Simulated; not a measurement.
Run record: YbPd3

The cell (4 atoms) is YbPd3 as a measured crystal structure (space group Pm-3m). Source: COD entry 1537933; it may be a high-temperature, high-pressure or metastable form.

Computed with DFT, PBE+U, PAW, plane waves, scalar-relativistic (development build ahead of 0.2.0).

The input:

```yaml
crystal:
  lattice:
    - [4.04, 0.0, 0.0]
    - [0.0, 4.04, 0.0]
    - [0.0, 0.0, 4.04]
  atoms:
    - { symbol: Pd, position: [0.0, 0.5, 0.5] }
    - { symbol: Pd, position: [0.5, 0.0, 0.5] }
    - { symbol: Pd, position: [0.5, 0.5, 0.0] }
    - { symbol: Yb, position: [0.0, 0.0, 0.0] }
hamiltonian:
  xc: pbe
  pseudopotentials: { kind: paw }
  hubbard: { sites: [{ species: Yb, l: f, u_eff: 7.0 }] }
basis:
  ecutwfc: 420
kpoints:
  mp_grid: { grid: [7, 7, 7] }
scf:
  occupations: { method: fermi_dirac, width: 0.1 }
  lower_state_search: "off"
output:
  forces: true
  stress: true
magnetization:
  spin_polarized: true
```

Program output, abridged:

```
Pd: projections on atomic orbitals take those of the free atom [Ar 3d10] 4s2 4p6 4d10, of charge +0.00 (hamiltonian.pseudopotentials.projection_atoms); the dataset's partial waves leave at most 1.0e-5 of an orbital's norm unspanned inside its sphere
Yb: projections on atomic orbitals take those of the free atom [Kr 4d10] 4f14 5s2 5p6 5d0 6s2, of charge +0.00 (hamiltonian.pseudopotentials.projection_atoms); the dataset's partial waves leave at most 1.5e-4 of an orbital's norm unspanned inside its sphere
Pseudopotentials: kind: paw
Pseudopotential: Pd, paw, valence charge 18, recommended cutoff 420 eV (normal), Pd.paw
Pseudopotential: Yb, paw, valence charge 24, recommended cutoff 420 eV (normal), Yb.paw
Functional definition: PBE
Crystal: 4 atoms, lattice volume = 65.939 Å³
Basis set: ecut = 420 eV, 1309 PW (Γ), exchange–correlation on 60×60×60 points (8 copies of the dense FFT grid, shifted against one another)
Bands: 47, of which v1, the nominal top of the filled ones, is band 39 counted from 1 (38 counted from 0)
Symmetry: 48 space group operations
Space group: Pm-3m (ITA 221), of the structure as read, at distance tolerance 4.0e-5 Å
k-points: 20 of 343
Non-local potential: Pd, projectors of the file, l = 0: 2, l = 1: 2, l = 2: 2, l = 3: 1
Non-local potential: Yb, projectors of the file, l = 0: 3, l = 1: 2, l = 2: 2, l = 3: 3
Initial density: superposition of atomic densities (chi_scale 0.1, normalization cell)
Initial wavefunctions: pseudopotential atomic-orbital guess
Functional: x = pbe(κ = 0.804, μ = 0.2195149727645171), c = pbe(β = 0.06672455060314922)
SCF iter   1: F=—  HF=-34722.803109 eV  |F-HF|=—  |Δ(HF+E_count)|=         —  Δρ=1.12e-1 (↑1.12e-1 ↓1.12e-1)  dr2=4.79e1  dr2_m=0.00e0  M=0.000 μB ∫|m|=0.000 μB  β_m=0.30  ethr=3.10e-3  ⟨swp⟩=6.0  Hψ=3601  notcnv=0
preconditioner: auto → Kerker (q_TF=auto, 2.806 Å⁻¹)  [metal: Δε(μ)=0.073 eV  Ē_g=9.643 eV  σ=0.100 eV  W_gap=0.18  n_scr=26 (ndim 8)  ℏωp=33.0 eV  f_vac=0.000  D(μ)=2.94/eV (n_scr^D=26)]
spin=Collinear: Kerker preconditioning applied to the charge; magnetization (m = ρ↑ − ρ↓) channel mixes plain (no charge-response kernel on spin).
SCF iter   2: F=—  HF=-34716.363297 eV  |F-HF|=—  |Δ(HF+E_count)|=    6.44e0  Δρ=3.85e-2 (↑3.85e-2 ↓3.85e-2)  dr2=6.13e0  dr2_m=0.00e0  M=0.000 μB ∫|m|=0.000 μB  β_m=0.36  ethr=3.10e-3  ⟨swp⟩=3.6  Hψ=2118  notcnv=0  defer=15
SCF iter   3: F=—  HF=-34715.295088 eV  |F-HF|=—  |Δ(HF+E_count)|=    1.07e0  Δρ=1.70e-2 (↑1.70e-2 ↓1.70e-2)  dr2=1.00e0  dr2_m=0.00e0  M=0.000 μB ∫|m|=0.000 μB  β_m=0.37  ethr=3.10e-3  ⟨swp⟩=2.5  Hψ=1658  notcnv=0  defer=34
SCF iter   4: F=—  HF=-34713.647432 eV  |F-HF|=—  |Δ(HF+E_count)|=    1.65e0  Δρ=3.99e-2 (↑2.94e-2 ↓3.99e-2)  dr2=4.11e-1  dr2_m=6.25e-1  M=2.321 μB ∫|m|=2.321 μB  ethr=1.29e-3  ⟨swp⟩=2.7  Hψ=1905  notcnv=0  defer=36
Mixer restart at iter 4: flushing history
SCF iter   5: F=—  HF=-34715.018112 eV  |F-HF|=—  |Δ(HF+E_count)|=         —  Δρ=2.53e-2 (↑2.28e-2 ↓2.53e-2)  dr2=2.09e-1  dr2_m=2.89e-1  M=0.676 μB ∫|m|=0.676 μB  β_m=0.37  ethr=5.26e-4  ⟨swp⟩=4.2  Hψ=3415  notcnv=0  defer=41
SCF iter   6: F=—  HF=-34715.076061 eV  |F-HF|=—  |Δ(HF+E_count)|=   5.79e-2  Δρ=1.89e-2 (↑1.51e-2 ↓1.89e-2)  dr2=1.75e-1  dr2_m=1.47e-1  M=0.545 μB ∫|m|=0.545 μB  β_m=0.68  ethr=2.68e-4  ⟨swp⟩=2.0  Hψ=2837  notcnv=0  defer=49
SCF iter   7: F=—  HF=-34715.666310 eV  |F-HF|=—  |Δ(HF+E_count)|=   5.90e-1  Δρ=6.84e-2 (↑5.61e-2 ↓6.84e-2)  dr2=9.58e0  dr2_m=6.56e-2  M=0.151 μB ∫|m|=0.166 μB  β_m=0.37  ethr=2.24e-4  ⟨swp⟩=3.1  Hψ=3778  notcnv=0  defer=79  recentre
SCF iter   8: F=—  HF=-34715.147271 eV  |F-HF|=—  |Δ(HF+E_count)|=   5.19e-1  Δρ=6.10e-3 (↑6.10e-3 ↓5.55e-3)  dr2=6.09e-2  dr2_m=1.26e-2  M=0.223 μB ∫|m|=0.230 μB  β_m=0.48  ethr=2.24e-4  ⟨swp⟩=3.0  Hψ=4140  notcnv=0  defer=61
SCF iter   9: F=—  HF=-34715.140416 eV  |F-HF|=—  |Δ(HF+E_count)|=   6.86e-3  Δρ=2.20e-3 (↑2.20e-3 ↓2.08e-3)  dr2=3.87e-3  dr2_m=2.23e-3  M=0.089 μB ∫|m|=0.114 μB  β_m=0.63  ethr=7.81e-5  ⟨swp⟩=2.0  Hψ=2738  notcnv=0  defer=74
SCF iter  10: F=—  HF=-34715.141416 eV  |F-HF|=—  |Δ(HF+E_count)|=   1.00e-3  Δρ=1.37e-3 (↑1.37e-3 ↓6.87e-4)  dr2=1.80e-3  dr2_m=3.67e-4  M=0.031 μB ∫|m|=0.052 μB  β_m=0.74  ethr=4.96e-6  ⟨swp⟩=2.1  Hψ=3171  notcnv=0  defer=74
Mixer restart at iter 10: flushing history
SCF iter  11: F=—  HF=-34715.141868 eV  |F-HF|=—  |Δ(HF+E_count)|=         —  Δρ=8.35e-4 (↑8.35e-4 ↓8.35e-4)  dr2=1.82e-3  dr2_m=0.00e0  M=0.000 μB ∫|m|=0.000 μB  β_m=0.74  ethr=2.30e-6  ⟨swp⟩=6.2  Hψ=2577  notcnv=0  defer=34
SCF iter  12: F=—  HF=-34715.144766 eV  |F-HF|=—  |Δ(HF+E_count)|=   2.90e-3  Δρ=2.68e-3 (↑2.68e-3 ↓2.68e-3)  dr2=1.73e-2  dr2_m=0.00e0  M=0.000 μB ∫|m|=0.000 μB  β_m=0.44  ethr=2.30e-6  ⟨swp⟩=3.0  Hψ=1782  notcnv=0  defer=37  recentre
SCF iter  13: F=—  HF=-34715.141628 eV  |F-HF|=—  |Δ(HF+E_count)|=   3.14e-3  Δρ=2.70e-4 (↑2.70e-4 ↓2.70e-4)  dr2=2.34e-4  dr2_m=0.00e0  M=0.000 μB ∫|m|=0.000 μB  β_m=0.50  ethr=2.30e-6  ⟨swp⟩=3.0  Hψ=1589  notcnv=0  defer=37
SCF iter  14: F=—  HF=-34715.141598 eV  |F-HF|=—  |Δ(HF+E_count)|=   3.04e-5  Δρ=8.95e-5 (↑8.95e-5 ↓8.95e-5)  dr2=1.24e-5  dr2_m=0.00e0  M=0.000 μB ∫|m|=0.000 μB  β_m=0.75  ethr=3.00e-7  ⟨swp⟩=2.1  Hψ=1419  notcnv=0  defer=37
SCF iter  15: F=—  HF=-34715.141596 eV  |F-HF|=—  |Δ(HF+E_count)|=   1.99e-6  Δρ=4.35e-5 (↑4.35e-5 ↓4.35e-5)  dr2=3.79e-6  dr2_m=0.00e0  M=0.000 μB ∫|m|=0.000 μB  β_m=0.76  ethr=1.59e-8  ⟨swp⟩=2.0  Hψ=1601  notcnv=0  defer=37
SCF iter  16: F=—  HF=-34715.141596 eV  |F-HF|=—  |Δ(HF+E_count)|=   1.51e-7  Δρ=4.53e-5 (↑4.53e-5 ↓4.53e-5)  dr2=5.82e-6  dr2_m=0.00e0  M=0.000 μB ∫|m|=0.000 μB  β_m=0.88  ethr=4.86e-9  ⟨swp⟩=2.0  Hψ=1495  notcnv=0  defer=37
SCF iter  17: F=—  HF=-34715.141596 eV  |F-HF|=—  |Δ(HF+E_count)|=   4.51e-7  Δρ=1.74e-5 (↑1.74e-5 ↓1.74e-5)  dr2=8.96e-7  dr2_m=0.00e0  M=0.000 μB ∫|m|=0.000 μB  β_m=0.94  ethr=4.86e-9  ⟨swp⟩=2.0  Hψ=1037  notcnv=0  defer=37
SCF iter  18: F=-34715.141596 eV  HF=-34715.141596 eV  |F-HF|=2.77e-9  |Δ(HF+E_count)|=   7.40e-8  Δρ=1.15e-6 (↑1.15e-6 ↓1.15e-6)  dr2=4.56e-9  dr2_m=0.00e0  M=0.000 μB ∫|m|=0.000 μB  ethr=1.28e-10  ⟨swp⟩=4.0  Hψ=4255  notcnv=0
the last iteration of the SCF fills more bands at one k-point than at another: 36 at σ=↑ k=0 and 40 at σ=↑ k=6; 36 at σ=↓ k=0 and 40 at σ=↓ k=6 (a band counts as filled where it holds over half of its capacity, the bands of one level by their mean; [...]
SCF 1 converged in 18 iterations: F = -34715.141596 eV  dr2 = 4.56e-9
  greatest PAW one-centre occupation: 0.999 electrons in one spin orbital (limit 2), on the Pd atom at site 1 (counted from 0), in its partial waves of l = 0
SCF converged after 18 iterations
Magnetization: 0.0000 μB (39.0000 up, 39.0000 down)
Absolute magnetization: 0.0000 μB (∫|ρ↑−ρ↓|)
Spin contamination: 0.0000 ħ² per cell (⟨S²⟩ above its minimum at these occupations)
Per-site moments (μB) at R_I (Å): [(0.0, 1.1783), (0.0, 1.1783), (0.0, 1.1783), (0.0, 1.1783)]
Free energy (F): -34715.141596 eV
Harris-Foulkes:  -34715.141596 eV  (|F-HF|=2.77e-9)
Internal energy: -34715.012436 eV  (E = F + TS)
E sigma→0 (E₀):  -34715.077016 eV
Entropy (-TS):   -0.129159 eV (-32.290 meV/atom)
Fermi energy:    18.796697 eV
--- Per-component energies (eV) ---
  E_band       = -243.468551
  E_kinetic    = 1911.030508
  E_local      = -10438.378387  (includes V_loc(G=0)·N_el)
  E_nonlocal   = 1207.242418
  E_hartree    = 4426.113075
  E_xc         = -673.951131
  E_vxc        = -844.392180  (∫ρ·V_xc dr)
  E_hubbard    = 0.355927  (on-site DFT+U / exact-exchange correction)
  E_vhub       = -47.929298  (the Hubbard potential's part of the band-sum identity)
  E_paw        = -18611.083042  (= ΣΔE_a)
  E_vpaw       = -883.271069  (= ΣTr[D̂ρ^β])
  E_aug_tail   = 0.000536  (compensation charges beyond the density's cutoff)
  E_ewald      = -12536.342341
  E_smearing   = -0.129159  (= −TS)
  E_closure    = -0.000000  (closes the sum)
  Σ components = -34715.141596   (vs F -34715.141596, Δ=0.00e0)
--- Forces (eV/Å), atoms counted from 1 ---
  atom   1  Pd     0.00000000    -0.00000000    -0.00000000
  atom   2  Pd     0.00000000    -0.00000000    -0.00000000
  atom   3  Pd    -0.00000000     0.00000000    -0.00000000
  atom   4  Yb     0.00000000     0.00000000     0.00000000
  max |Σ_I F_I| component: 7.89e-29 eV/Å
--- Stress (GPa, compression-positive) ---
        9.932664       0.000000       0.000000
        0.000000       9.932664       0.000000
        0.000000       0.000000       9.932664
  P = ⅓ Tr σ = 9.9327 GPa (99.327 kbar)
```

Spin–orbit coupling is left out, so orbital moments of the f shell are missing. A static U favours moments and orbital order; the result depends on U and need not be the measured state. The U is a test value, not one fitted to this metal, and a U on a metal's d shells tends to overstate moments.

The run took 22 s on 2 threads of x86-64 server CPU (shared host), peak memory 0.48 GiB.
